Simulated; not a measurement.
ZnCdSe2 (R3m) from a database of computed structures at its r2SCAN geometry, run in a plane-wave code at 2 levels of theory. No spin polarisation and no zero-point or thermal motion.

The LDA input:
```yaml
crystal:
  lattice:
    - [2.0794358877, 1.2005628695, 6.8631733224]
    - [-2.0794358877, 1.2005628695, 6.8631733224]
    - [0.0, -2.401125739, 6.8631733224]
  atoms:
    - { symbol: Zn, position: [0.4995938989, 0.4995938989, 0.4995938989] }
    - { symbol: Cd, position: [0.0018290456, 0.0018290456, 0.0018290456] }
    - { symbol: Se, position: [0.1302496818, 0.1302496818, 0.1302496818] }
    - { symbol: Se, position: [0.6183273736, 0.6183273736, 0.6183273736] }
kpoints:
  mp_grid: { grid: [8, 8, 8] }
  band_path:
    path:
      - [0.0, 0.0, 0.0]
      - [-0.5, -0.5, -0.5]
      - [-0.5, -0.1870665941, -0.8129334059]
      - [-0.1870665941, 0.1870665941, -0.5]
      - [0.0, 0.0, -0.5]
      - [0.0, 0.3435332971, -0.3435332971]
      - [-0.3435332971, 0.0, -0.6564667029]
      - [-0.5, 0.0, -0.5]
    npoints: 1
hamiltonian:
  xc: lda
scf:
  occupations: { method: fixed }
  n_extra_bands: 5
output:
  forces: true
  stress: true
  eigenvalues: true
  write_density: true
  write_potential: true
  elf: true
  volumetric_format: npy
```

Main results, then, where recorded, the levels near the gap in eV from the Fermi energy (columns number the bands from 0), one row a point of the path (Γ, T, H₂, H₀, L, S₀, S₂, F):
```
Crystal: 4 atoms, lattice volume = 102.803 Å³
Symmetry: 6 space group operations
Space group: R3m (ITA 160)
```
```
Basis set: ecut = 420 eV, 1961 PW (Γ), FFT grids on a1−a2, a2, −a2+a3
k-points: 65 of 512 (time reversal used)
SCF 1 converged in 8 iterations: F = -22132.925886 eV  dr2 = 1.84e-8
Free energy (F): -22132.925886 eV
Fermi energy:    6.789288 eV
--- Forces (eV/Å), atoms counted from 1 ---
  atom   1  Zn      0.00000      0.00000      0.02278
  atom   2  Cd      0.00000      0.00000    -0.04843
  atom   3  Se      0.00000      0.00000    -0.04976
  atom   4  Se      0.00000      0.00000      0.07540
--- Stress (GPa, compression-positive) ---
       -3.188598       0.000000       0.000000
        0.000000      -3.188598       0.000000
        0.000000       0.000000      -3.362497
  P = ⅓ Tr σ = -3.2466 GPa (-32.466 kbar)
```
```tsv
band_29	band_30	band_31	band_32	band_33	band_34
-0.200	0.000	0.000	0.432	2.270	5.557
-0.768	-0.257	-0.257	1.831	2.603	5.131
-2.531	-1.649	-1.527	3.554	3.769	5.176
-2.531	-1.649	-1.527	3.554	3.769	5.176
-2.283	-1.768	-1.223	3.127	3.850	4.761
-2.486	-1.721	-1.513	3.473	4.172	4.996
-2.486	-1.721	-1.513	3.473	4.172	4.996
-2.084	-0.933	-0.774	2.067	2.811	3.353
```

With LDA the gap is 0.43 eV and direct, at Γ.

**Question.** In the first input these blocks are replaced (the band path and keys that only write files left aside):
```yaml
hamiltonian:
  xc: r2scan
```
What comes out?

**Answer.**
```
Basis set: ecut = 500 eV, 2617 PW (Γ), FFT grids on a1−a3, a2−a3, a3
k-points: 65 of 512 (time reversal used)
SCF 1 converged in 8 iterations: F = -22553.223957 eV  dr2 = 7.50e-8
Free energy (F): -22553.223957 eV
Fermi energy:    6.810193 eV
--- Forces (eV/Å), atoms counted from 1 ---
  atom   1  Zn      0.00000      0.00000      0.00251
  atom   2  Cd      0.00000      0.00000      0.00176
  atom   3  Se      0.00000      0.00000    -0.00161
  atom   4  Se      0.00000      0.00000    -0.00268
--- Stress (GPa, compression-positive) ---
       -0.027158       0.000000       0.000000
        0.000000      -0.027158       0.000000
        0.000000       0.000000      -0.003833
  P = ⅓ Tr σ = -0.0194 GPa (-0.194 kbar)
```
```tsv
band_29	band_30	band_31	band_32	band_33	band_34
-0.183	0.000	0.000	1.200	2.953	6.191
-0.775	-0.253	-0.253	2.509	3.294	5.743
-2.512	-1.656	-1.523	4.151	4.346	5.741
-2.512	-1.656	-1.523	4.151	4.346	5.741
-2.250	-1.788	-1.219	3.701	4.478	5.315
-2.465	-1.723	-1.513	4.056	4.796	5.522
-2.465	-1.723	-1.513	4.056	4.796	5.522
-2.097	-0.932	-0.775	2.741	3.336	3.913
```
With r2SCAN the gap is 1.20 eV and direct, at Γ. The mean stress is close to zero (-0.02 GPa).

Totals of different functionals can't be compared.

The runs are scalar-relativistic, without spin-orbit coupling.

Run times: 5 timed runs behind this (inputs of 4 atoms) took 13 to 72 s of wall time each (median 20 s), on 2 threads of Arm Neoverse V2. For example: LDA single point, 13 s; r2SCAN single point, 30 s; r2SCAN relaxation, 72 s. Launch command: `dft run input.yaml --threads 2 --pin off --max-ram 2211MiB --backend cpu --events-out ev --progress --plain --runs-dir out`. This isn't a like-for-like benchmark. The hosts were shared, so the times are rough. The program was a development build.
